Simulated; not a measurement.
## LiCdPO4: gradients before and after relaxing the atoms

Start: a COD entry, taken as it stands.

```cif
data_LiCdPO4
_symmetry_space_group_name_H-M 'Pna2_1'
_symmetry_Int_Tables_number 33
_cell_length_a 10.7130
_cell_length_b 4.8010
_cell_length_c 6.2840
_cell_angle_alpha 90.000
_cell_angle_beta 90.000
_cell_angle_gamma 90.000
loop_
_atom_site_label
_atom_site_type_symbol
_atom_site_symmetry_multiplicity
_atom_site_Wyckoff_symbol
_atom_site_fract_x
_atom_site_fract_y
_atom_site_fract_z
Li Li 4 a 0.9976 0.4863 0.0048
Cd Cd 4 a 0.2156 0.0450 0.2500
P P 4 a 0.9107 0.8954 0.2475
O13 O 4 a 0.0440 0.7747 0.2482
O17 O 4 a 0.9067 0.2114 0.2509
O21 O 4 a 0.8414 0.7751 0.4471
O25 O 4 a 0.8475 0.7536 0.0556
```

One atom of each set is listed.

Method: Kohn–Sham DFT, PBE, plane waves and PAW, scalar-relativistic, 420 eV cutoff, Γ-centred 2×4×4 k-points, Fermi–Dirac smearing 0.02 eV.

The largest force at the start is 1.3 eV/Å. Relaxing the ions at fixed cell moves them by 0.090 Å at most (atom 23, O) and 0.059 Å rms.

| site | moved (Å) | first shell before | first shell after | V_zz before (10²¹ V/m²) | η before |
| --- | --- | --- | --- | --- | --- |
| Li | 0.073 | 6 O at 2.08–2.39 Å | 6 O at 2.08–2.48 Å | 0.071 | 0.75 |
| Cd | 0.027 | 6 O at 2.18–2.39 Å | 6 O at 2.22–2.38 Å | 6.84 | 0.46 |
| P | 0.042 | 4 O at 1.52–1.57 Å | 4 O at 1.53–1.57 Å | -1.91 | 0.54 |
| O13 | 0.063 | 1 P at 1.54 Å, 2 Li at 2.09–2.12 Å, 1 Cd at 2.25 Å | 1 P at 1.56 Å, 2 Li at 2.08–2.11 Å, 1 Cd at 2.27 Å | 8.05 | 0.46 |
| O17 | 0.062 | 1 P at 1.52 Å, 2 Li at 2.25–2.39 Å, 1 Cd at 2.36 Å | 1 P at 1.53 Å, 1 Li at 2.14 Å, 1 Cd at 2.37 Å; also 1 Li at 2.48 Å | 7.96 | 0.45 |
| O21 | 0.090 | 1 P at 1.57 Å, 1 Li at 2.16 Å, 2 Cd at 2.18–2.39 Å | 1 P at 1.57 Å, 1 Li at 2.09 Å, 1 Cd at 2.23 Å; also 1 Cd at 2.38 Å | 8.69 | 0.38 |
| O25 | 0.026 | 1 P at 1.54 Å, 1 Li at 2.08 Å, 1 Cd at 2.25 Å; also 1 Cd at 2.35 Å | 1 P at 1.57 Å, 1 Li at 2.08 Å, 1 Cd at 2.22 Å; also 1 Cd at 2.37 Å | 7.80 | 0.51 |

(1) How do the gradients change?

Answers

(1) 

```json
{"site": "Li", "V_zz after": "0.064", "η after": "0.67", "change of V_zz": "-0.01"}
{"site": "Cd", "V_zz after": "6.06", "η after": "0.52", "change of V_zz": "-0.78"}
{"site": "P", "V_zz after": "-1.79", "η after": "0.38", "change of V_zz": "+0.12"}
{"site": "O13", "V_zz after": "8.42", "η after": "0.46", "change of V_zz": "+0.37"}
{"site": "O17", "V_zz after": "8.46", "η after": "0.43", "change of V_zz": "+0.50"}
{"site": "O21", "V_zz after": "8.77", "η after": "0.42", "change of V_zz": "+0.08"}
{"site": "O25", "V_zz after": "8.63", "η after": "0.44", "change of V_zz": "+0.83"}
```

The largest change of V_zz is on O25, from 7.80 to 8.63. The whole tensor moves most on Cd, by 1.84 along its most changed direction. In per cent, |V_zz| changes by -11 on Cd, -6 on P, +1 to +11 on O (all sites that start above 0.5). Where |V_zz| stays above 0.1, η moves most on P, from 0.54 to 0.38.

Without spin–orbit coupling (the program notes it for Cd) the gradients can shift by some per cent, and by up to a factor of two, as the program warns. With these PAW files V_zz is typically within 2 to 3 % of all-electron values, but misses above 10 % occur on Li.

Timing: of two timed runs behind this (inputs of 28 atoms), the shorter took 2 min of wall time and the longer 13 min, on one thread of Arm Neoverse V1. Launch command: `dft run input.yaml --threads 1 --pin off --max-ram 3072MiB --backend cpu --events-out ev --progress --plain --runs-dir out`. The hosts were shared, and the program was a development build.
